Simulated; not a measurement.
# ZrRu: energy against the total moment, part 4 of 4

Aim: map the energy of ZrRu against its total spin moment, held by a constraint, beside free and non-magnetic runs and runs in a field. Methods of the runs shown: PAW.

DFT PBE; a database cell (COD). The steps go on from the part before.

### 11 Total moment held at 2.8 μB, PAW

input.yaml

```yaml
crystal:
  lattice:
    - [3.253, 0.0, 0.0]
    - [0.0, 3.253, 0.0]
    - [0.0, 0.0, 3.253]
  atoms:
    - { symbol: Zr, position: [0.5, 0.5, 0.5], spin: 1.4 }
    - { symbol: Ru, position: [0.0, 0.0, 0.0], spin: 1.4 }
magnetization:
  spin_polarized: true
  initial_magnetization: 2.8
  spin_locking: { lock_magnetization: hard }
kpoints:
  mp_grid: { grid: [12, 12, 12] }
scf:
  occupations: { method: fermi_dirac, width: 0.03 }
  lower_state_search: "off"
hamiltonian:
  xc: pbe
  pseudopotentials: { kind: paw }
output:
  forces: true
  stress: true
  eigenvalues: true
```

Command:

```console
$ dft run input.yaml --threads 1 --pin off --max-ram 3072MiB --backend cpu --events-out ev --progress --plain --runs-dir out
```

The log of the run:

```text
Warning: output.stress: scf.convergence.dr2_threshold = 1e-7 eV (the SCF's general default) is looser than the 2e-10 eV advised for a printed stress (1e-10 eV for each atom of the cell: 2). What an SCF threshold leaves in a stress goes as its square root, and in the free energy as the threshold itself, and one threshold admits the most on a small cell: of the crystals measured, under no hybrid functional and no lock of the moments, on runs that ended without the residual-converged pass, on stresses that held no estimate of that error, the worst erred by over 100 MPa in a component at 1e-7 eV an atom and by under 5 at 1e-10. Set scf.convergence.dr2_threshold to 2e-10 eV or tighter. The threshold is an SCF's pass mark: one that does not reach it within its budget of iterations ends unconverged, or closes short of it on a stop that the run arms, and scf.convergence.dr2_threshold's page says what that costs each kind of run
Engine: dft
Pseudopotentials: kind: paw
Pseudopotential: Zr, paw, valence charge 12, recommended cutoff 420 eV (normal)
Pseudopotential: Ru, paw, valence charge 16, recommended cutoff 420 eV (normal)
Functional definition: PBE
  parameter kappa = 0.804
  parameter beta = 0.06672455060314922
  exchange = pbe_x(kappa = kappa, mu = beta*pi^2/3)
  correlation = pbe_c(beta = beta)
Crystal: 2 atoms, lattice volume = 34.423 Å³
Basis set: ecut = 420 eV, 691 PW (Γ), exchange–correlation on 48×48×48 points (8 copies of the dense FFT grid, shifted against one another)
Bands: 20, of which v1, the nominal top of the filled ones, is band 14 counted from 1 (13 counted from 0)
Symmetry: 48 space group operations
Space group: Pm-3m (ITA 221), of the structure as read, at distance tolerance 3.3e-5 Å
Magnetic group: BNS 221.92 (UNI 1594), of the structure as read, at distance tolerance 3.3e-5 Å
k-points: 84 of 1728
Non-local potential: Zr, projectors of the file, l = 0: 3, l = 1: 2, l = 2: 2, l = 3: 2
Non-local potential: Ru, projectors of the file, l = 0: 3, l = 1: 2, l = 2: 2, l = 3: 1
PAW form: soft (Blöchl's): semilocal exchange-correlation on the pseudo side does not see the compensation charge
PAW one-centre angular grid: Zr, 590 points (default); XC on 64 Gauss nodes
PAW one-centre angular grid: Ru, 590 points (default); XC on 64 Gauss nodes
Initial density: superposition of atomic densities (chi_scale 0.1, normalization cell, long waves kept (reshape's long-wave potential 0.00 eV rms))
Starting moments: Σ|m| = 2.8 μB on 2 of 2 sites
Initial wavefunctions: pseudopotential atomic-orbital guess
Functional: x = pbe(κ = 0.804, μ = 0.2195149727645171), c = pbe(β = 0.06672455060314922)
SCF iter   1: F=—  HF=-10066.537407 eV  |F-HF|=—  |Δ(HF+E_count)|=         —  Δρ=1.41e-1 (↑1.41e-1 ↓1.27e-1)  dr2=4.31e1  dr2_m=3.07e-1  M=2.800 μB ∫|m|=2.800 μB  β_m=0.30  ethr=3.10e-3  ⟨swp⟩=5.1  Hψ=13353  notcnv=0
preconditioner: auto → none  [metal: Δε(μ)=0.002 eV  Ē_g=5.661 eV  σ=0.030 eV  W_gap=0.01  n_scr=6 (ndim 8)  ℏωp=21.9 eV  f_vac=0.000  D(μ)=3.27/eV (n_scr^D=32)  sad-step TF]
SCF iter   2: F=—  HF=-10061.415761 eV  |F-HF|=—  |Δ(HF+E_count)|=    5.12e0  Δρ=3.64e-2 (↑3.04e-2 ↓3.64e-2)  dr2=9.19e-1  dr2_m=2.16e-1  M=2.800 μB ∫|m|=2.800 μB  β_m=0.32  ethr=3.10e-3  ⟨swp⟩=2.9  Hψ=8177  notcnv=0  defer=126
SCF iter   3: F=—  HF=-10061.394355 eV  |F-HF|=—  |Δ(HF+E_count)|=   2.14e-2  Δρ=2.00e-2 (↑1.87e-2 ↓2.00e-2)  dr2=3.54e-2  dr2_m=9.97e-2  M=2.800 μB ∫|m|=2.800 μB  β_m=0.57  ethr=3.10e-3  ⟨swp⟩=2.1  Hψ=4759  notcnv=0  defer=126
SCF iter   4: F=—  HF=-10061.523110 eV  |F-HF|=—  |Δ(HF+E_count)|=   1.29e-1  Δρ=8.91e-3 (↑8.91e-3 ↓3.94e-3)  dr2=7.86e-2  dr2_m=6.73e-3  M=2.800 μB ∫|m|=2.800 μB  β_m=0.52  ethr=1.26e-4  ⟨swp⟩=2.3  Hψ=6976  notcnv=0  defer=127
SCF iter   5: F=—  HF=-10061.516151 eV  |F-HF|=—  |Δ(HF+E_count)|=   6.96e-3  Δρ=3.20e-3 (↑3.20e-3 ↓1.27e-3)  dr2=7.59e-3  dr2_m=1.04e-3  M=2.800 μB ∫|m|=2.800 μB  β_m=0.76  ethr=1.26e-4  ⟨swp⟩=2.3  Hψ=5083  notcnv=0  defer=131
SCF iter   6: F=—  HF=-10061.515260 eV  |F-HF|=—  |Δ(HF+E_count)|=   8.92e-4  Δρ=8.01e-4 (↑5.26e-4 ↓8.01e-4)  dr2=5.65e-5  dr2_m=1.35e-4  M=2.800 μB ∫|m|=2.800 μB  β_m=0.88  ethr=2.71e-5  ⟨swp⟩=2.1  Hψ=5016  notcnv=0  defer=133
SCF iter   7: F=—  HF=-10061.515395 eV  |F-HF|=—  |Δ(HF+E_count)|=   1.36e-4  Δρ=4.11e-4 (↑4.11e-4 ↓2.49e-4)  dr2=6.69e-5  dr2_m=2.85e-5  M=2.800 μB ∫|m|=2.800 μB  β_m=0.93  ethr=2.02e-7  ⟨swp⟩=2.0  Hψ=5640  notcnv=0  defer=133
SCF iter   8: F=—  HF=-10061.515412 eV  |F-HF|=—  |Δ(HF+E_count)|=   1.70e-5  Δρ=2.36e-4 (↑2.36e-4 ↓6.76e-5)  dr2=4.53e-5  dr2_m=4.70e-6  M=2.800 μB ∫|m|=2.800 μB  β_m=0.97  ethr=2.02e-7  ⟨swp⟩=2.4  Hψ=4351  notcnv=0  defer=133
SCF iter   9: F=—  HF=-10061.515408 eV  |F-HF|=—  |Δ(HF+E_count)|=   3.96e-6  Δρ=7.47e-5 (↑7.47e-5 ↓3.75e-5)  dr2=3.42e-6  dr2_m=6.61e-7  M=2.800 μB ∫|m|=2.800 μB  β_m=0.98  ethr=1.62e-7  ⟨swp⟩=1.3  Hψ=3351  notcnv=0  defer=133
SCF iter  10: F=-10061.515408 eV  HF=-10061.515408 eV  |F-HF|=4.16e-9  |Δ(HF+E_count)|=   2.82e-7  Δρ=3.38e-6 (↑2.10e-6 ↓3.38e-6)  dr2=6.19e-9  dr2_m=7.96e-10  M=2.800 μB ∫|m|=2.800 μB  ethr=3.57e-10  ⟨swp⟩=5.5  Hψ=14425  notcnv=0
SCF 1 converged in 10 iterations: F = -10061.515408 eV  dr2 = 6.19e-9
SCF converged after 10 iterations
Stability checked in part: among states of this total moment the steps that led to this state did not find it unstable. No probe was made; neither looks for a lower state of another moment (fixed_total_moment; see scf.lower_state_search)
Magnetization: 2.8000 μB (15.4000 up, 12.6000 down)
Absolute magnetization: 2.8000 μB (∫|ρ↑−ρ↓|, with the PAW one-centre terms)
Spin contamination: 0.0032 ħ² per cell (⟨S²⟩ above its minimum at these occupations)
Per-site moments (μB) at R_I (Å): [(0.5650346572122393, 1.1620870133856962), (1.5589461368761697, 1.1620870133856962)]
Free energy (F): -10061.515408 eV
Harris-Foulkes:  -10061.515408 eV  (|F-HF|=4.16e-9)
Internal energy: -10061.504740 eV  (E = F + TS)
E sigma→0 (E₀):  -10061.510074 eV
Entropy (-TS):   -0.010668 eV (-5.334 meV/atom)
Fermi energy:    18.757723 (↑ 19.966691, ↓ 17.548755) eV
--- Per-component energies (eV) ---
  E_band       = -158.165027
  E_kinetic    = 854.831914
  E_local      = -2055.652914  (includes V_loc(G=0)·N_el)
  E_nonlocal   = 426.668482
  E_hartree    = 676.574229
  E_xc         = -353.840272
  E_vxc        = -432.306854  (∫ρ·V_xc dr)
  E_paw        = -6416.617361  (= ΣΔE_a)
  E_vpaw       = -304.851235  (= ΣTr[D̂ρ^β])
  E_aug_tail   = -0.000159  (compensation charges beyond the density's cutoff)
  E_ewald      = -3193.468659
  E_smearing   = -0.010668  (= −TS)
  E_closure    = -0.000000  (closes the sum)
  Σ components = -10061.515408   (vs F -10061.515408, Δ=0.00e0)
--- Forces (eV/Å), atoms counted from 1 ---
  atom   1  Zr     0.00000000    -0.00000000     0.00000000
  atom   2  Ru     0.00000000    -0.00000000    -0.00000000
  max |Σ_I F_I| component: 2.10e-29 eV/Å
--- Stress (GPa, compression-positive) ---
       16.097725       0.000000       0.000000
        0.000000      16.097725      -0.000000
        0.000000      -0.000000      16.097725
  P = ⅓ Tr σ = 16.0977 GPa (160.977 kbar)
--- Band table (eV; the first three rows and the last of 168) ---
  k-point 0 ↑: bands = ["-54.1895", "-29.6697", "-24.2239", "-24.2239", "-24.2239", "-7.5752", "-7.5752", "-7.5752", "11.7889", "13.6014", "13.6014", "16.7811", "16.7811", "16.7811", "20.3648", "20.3648", "23.7112", "23.7112", "23.7112", "27.0299"]
  k-point 1 ↑: bands = ["-54.1892", "-29.6678", "-24.2277", "-24.2233", "-24.2233", "-7.6129", "-7.5740", "-7.5740", "11.9360", "13.6670", "13.7156", "16.7653", "16.7653", "16.8171", "20.2060", "20.4225", "23.1947", "23.1947", "23.6224", "26.6266"]
  k-point 2 ↑: bands = ["-54.1883", "-29.6626", "-24.2381", "-24.2215", "-24.2215", "-7.7147", "-7.5709", "-7.5709", "12.3595", "13.8599", "14.0334", "16.7272", "16.7272", "16.9192", "19.7684", "20.5591", "22.2314", "22.2314", "23.3793", "25.6989"]
  k-point 83 ↓: bands = ["-53.1037", "-29.1731", "-23.1611", "-23.1611", "-23.1611", "-7.5479", "-7.5479", "-7.5479", "16.6590", "16.6590", "16.6590", "17.4606", "17.4606", "17.4606", "19.6646", "19.6646", "24.7785", "24.7785", "25.8817", "29.3838"]
```

Run time: 7.7 s. Hardware: 1 thread of Arm Neoverse V1, shared host; peak memory 0.37 GiB.

In short: total moment 2.80 μB; site moments Zr1 0.57, Ru2 1.56 μB; pressure 16.10 GPa; no gap.

### 12 Field of 500 T on the spins, PAW

input.yaml

```yaml
crystal:
  lattice:
    - [3.253, 0.0, 0.0]
    - [0.0, 3.253, 0.0]
    - [0.0, 0.0, 3.253]
  atoms:
    - { symbol: Zr, position: [0.5, 0.5, 0.5], spin: 0.05 }
    - { symbol: Ru, position: [0.0, 0.0, 0.0], spin: 0.05 }
magnetization:
  spin_polarized: true
  magnetic_field: 500
kpoints:
  mp_grid: { grid: [12, 12, 12] }
scf:
  occupations: { method: fermi_dirac, width: 0.03 }
  convergence: { dr2_threshold: 1.0e-10 }
  lower_state_search: "off"
hamiltonian:
  xc: pbe
  pseudopotentials: { kind: paw }
output:
  forces: true
  stress: true
  eigenvalues: true
```

Command:

```console
$ dft run input.yaml --threads 1 --pin off --max-ram 3072MiB --backend cpu --events-out ev --progress --plain --runs-dir out
```

The log of the run, shortened:

```text
[...]
[... 4 set-up lines as earlier in the session ...]
[...]
Crystal: 2 atoms, lattice volume = 34.423 Å³
Basis set: ecut = 420 eV, 691 PW (Γ), exchange–correlation on 48×48×48 points (8 copies of the dense FFT grid, shifted against one another)
[...]
--- Stress (GPa, compression-positive) ---
        2.935567       0.000000       0.000000
       -0.000000       2.935567       0.000000
        0.000000       0.000000       2.935567
  P = ⅓ Tr σ = 2.9356 GPa (29.356 kbar)
--- Band table (eV; the first three rows and the last of 168) ---
  k-point 0 ↑: bands = ["-53.6750", "-29.9871", "-23.6651", "-23.6651", "-23.6651", "-7.8244", "-7.8244", "-7.8244", "12.1472", "14.0654", "14.0654", "17.2584", "17.2584", "17.2584", "20.6607", "20.6607", "23.7194", "23.7194", "23.7194"]
[...]
```

Run time: 10 s. Hardware: 1 thread of Arm Neoverse V1, shared host; peak memory 0.37 GiB.

In short: total moment 0.03 μB; site moments Zr1 0.01, Ru2 0.02 μB; pressure 2.94 GPa; no gap.

### 13 Field of 1000 T on the spins, PAW

Changes to input.yaml since step 12:

```diff
@@ -10,3 +10,3 @@
   spin_polarized: true
-  magnetic_field: 500
+  magnetic_field: 1000
 kpoints:
@@ -24 +24,5 @@
   eigenvalues: true
+  write_density: true
+  write_potential: true
+  elf: true
+  volumetric_format: npy
```

Command:

```console
$ dft run input.yaml --threads 1 --pin off --max-ram 3072MiB --backend cpu --events-out ev --progress --plain --runs-dir out
```

The log of the run, shortened:

```text
[...]
[... 4 set-up lines as earlier in the session ...]
[...]
Crystal: 2 atoms, lattice volume = 34.423 Å³
Basis set: ecut = 420 eV, 691 PW (Γ), exchange–correlation on 48×48×48 points (8 copies of the dense FFT grid, shifted against one another)
[...]
--- Stress (GPa, compression-positive) ---
        2.933727      -0.000000       0.000000
       -0.000000       2.933727       0.000000
        0.000000       0.000000       2.933727
  P = ⅓ Tr σ = 2.9337 GPa (29.337 kbar)
--- Band table (eV; the first three rows and the last of 168) ---
  k-point 0 ↑: bands = ["-53.7086", "-30.0170", "-23.6989", "-23.6989", "-23.6989", "-7.8545", "-7.8545", "-7.8545", "12.1150", "14.0309", "14.0309", "17.2268", "17.2268", "17.2268", "20.6258", "20.6258", "23.6894", "23.6894", "23.6894"]
[...]
```

It took 12 s on 1 thread of Arm Neoverse V1, shared host; peak memory 0.38 GiB.

Result: total moment 0.06 μB; site moments Zr1 0.01, Ru2 0.03 μB; pressure 2.93 GPa; no gap.

Density in a lattice plane of the grid's cell (edges 3.25 and 3.25 Å, at 0.000 of the third edge), which holds Ru.

Ten even steps from ' ' (0.17 e/Å³) to '@' (10.12 e/Å³):
```
@@@@%%##==::..                      ..::==##%%@@
%%%%##++--::..                      ..::--++##%%
**++++==::..                          ..::==++++
----::::..                              ..::::--
......                                      ....
                                                
                                                
                                                
                                                
                                                
                                                
                                                
                                                
                                                
......                                      ....
----::::..                              ..::::--
**++++==::..                          ..::==++++
%%%%##++--::..                      ..::--++##%%
@@@@%%##==::..                      ..::==##%%@@
@@@@%%##++--..                      ..--++##%%@@
```
Columns run along the first of these edges and rows up along the second, over one cell in 24 and 20 even steps from the bottom left corner. Atoms in the plane (fractional): Ru at (0.00, 0.00).

ELF in the same plane.

Values, 12 rows by 12 columns:
```
0.44 0.59 0.62 0.36 0.21 0.33 0.43 0.33 0.21 0.36 0.62 0.59
0.60 0.62 0.54 0.32 0.27 0.38 0.45 0.38 0.27 0.32 0.54 0.62
0.37 0.36 0.32 0.29 0.34 0.40 0.43 0.40 0.34 0.29 0.32 0.36
0.18 0.21 0.27 0.34 0.37 0.36 0.35 0.36 0.37 0.34 0.27 0.21
0.30 0.33 0.38 0.40 0.36 0.28 0.25 0.28 0.36 0.40 0.38 0.33
0.42 0.43 0.45 0.43 0.35 0.25 0.21 0.25 0.35 0.43 0.45 0.43
0.30 0.33 0.38 0.40 0.36 0.28 0.25 0.28 0.36 0.40 0.38 0.33
0.18 0.21 0.27 0.34 0.37 0.36 0.35 0.36 0.37 0.34 0.27 0.21
0.37 0.36 0.32 0.29 0.34 0.40 0.43 0.40 0.34 0.29 0.32 0.36
0.60 0.62 0.54 0.32 0.27 0.38 0.45 0.38 0.27 0.32 0.54 0.62
0.44 0.59 0.62 0.36 0.21 0.33 0.43 0.33 0.21 0.36 0.62 0.59
0.15 0.44 0.60 0.37 0.18 0.30 0.42 0.30 0.18 0.37 0.60 0.44
```
Columns run along the first of these edges and rows up along the second, over one cell in 12 and 12 even steps from the bottom left corner. Atoms in the plane (fractional): Ru at (0.00, 0.00).

Both are smooth fields of the valence electrons: close to the nuclei they are not physical.

Spin density (up less down) in a lattice plane of the grid's cell (edges 3.25 and 3.25 Å, at 0.000 of the third edge), which holds Ru.

Values in e/Å³, 12 rows by 12 columns:
```
0.02 0.01 0.01 0.01 0.00 0.00 0.00 0.00 0.00 0.01 0.01 0.01
0.02 0.01 0.00 0.00 0.00 0.00 0.00 0.00 0.00 0.00 0.00 0.01
0.01 0.01 0.00 0.00 0.00 0.00 0.00 0.00 0.00 0.00 0.00 0.01
0.00 0.00 0.00 0.00 0.00 0.00 0.00 0.00 0.00 0.00 0.00 0.00
0.00 0.00 0.00 0.00 0.00 0.00 0.00 0.00 0.00 0.00 0.00 0.00
0.00 0.00 0.00 0.00 0.00 0.00 0.00 0.00 0.00 0.00 0.00 0.00
0.00 0.00 0.00 0.00 0.00 0.00 0.00 0.00 0.00 0.00 0.00 0.00
0.00 0.00 0.00 0.00 0.00 0.00 0.00 0.00 0.00 0.00 0.00 0.00
0.01 0.01 0.00 0.00 0.00 0.00 0.00 0.00 0.00 0.00 0.00 0.01
0.02 0.01 0.00 0.00 0.00 0.00 0.00 0.00 0.00 0.00 0.00 0.01
0.02 0.01 0.01 0.01 0.00 0.00 0.00 0.00 0.00 0.01 0.01 0.01
0.02 0.02 0.02 0.01 0.00 0.00 0.00 0.00 0.00 0.01 0.02 0.02
```
Columns run along the first of these edges and rows up along the second, over one cell in 12 and 12 even steps from the bottom left corner. Atoms in the plane (fractional): Ru at (0.00, 0.00).

Outside the cores ELF peaks at 0.46 between the atoms, 1.6 Å from Ru.

### 14 The series in one table

The reference is each method's run without spin polarisation. Energies of runs in a field hold the field's term.

| run | method | energy from the method's reference (meV/atom) | total moment (μB) | largest site moment (μB) | cycles | time |
| --- | --- | --- | --- | --- | --- | --- |
| free moments from the typed start | PAW | 0.0 | 0.00 | 0.00 | 15 | 15 s |
| no spin polarisation | PAW | 0.0 | – | – | 6 | 4.1 s |
| total moment held at 0 μB | PAW | 0.0 | 0.00 | 0.00 | 9 | 3.5 s |
| total moment held at 0.2 μB | PAW | 15.6 | 0.20 | 0.08 | 11 | 8.8 s |
| total moment held at 0.4 μB | PAW | 53.3 | 0.40 | 0.20 | 11 | 8.4 s |
| total moment held at 0.7 μB | PAW | 138.8 | 0.70 | 0.39 | 11 | 8.8 s |
| total moment held at 1 μB | PAW | 250.6 | 1.00 | 0.57 | 11 | 12 s |
| total moment held at 1.5 μB | PAW | 464.2 | 1.50 | 0.90 | 11 | 12 s |
| total moment held at 2 μB | PAW | 705.6 | 2.00 | 1.16 | 10 | 7.5 s |
| total moment held at 2.8 μB | PAW | 1154.1 | 2.80 | 1.56 | 10 | 7.7 s |
| field of 500 T on the spins | PAW | -0.3 | 0.03 | 0.02 | 15 | 10 s |
| field of 1000 T on the spins | PAW | -0.9 | 0.06 | 0.03 | 14 | 12 s |

### 15 Results

The summary covers parts 1 to 4.

| quantity | value |
| --- | --- |
| free moment (PAW) | 0.00 μB/cell |
| gain by magnetism (PAW) | 0.0 meV/atom |
| moment in 500 T (PAW) | 0.033 μB/cell |

**Reading.** By PAW the moments die away or gain nothing: the crystal is non-magnetic at this level. Among the values held (PAW) the energy is lowest at 0.00 μB (-0.0 meV/atom) and highest at 2.80 μB (+1154.1). A field of 500 T moves the moment from 0.000 to 0.033 μB a cell, 0.067 μB per 1000 T if taken as linear, which it needn't be. Spin fluctuations and temperature are left out. Other magnetic orders may lie lower; this is the state that the run reached. The k mesh (12×12×12) wasn't tested for convergence.
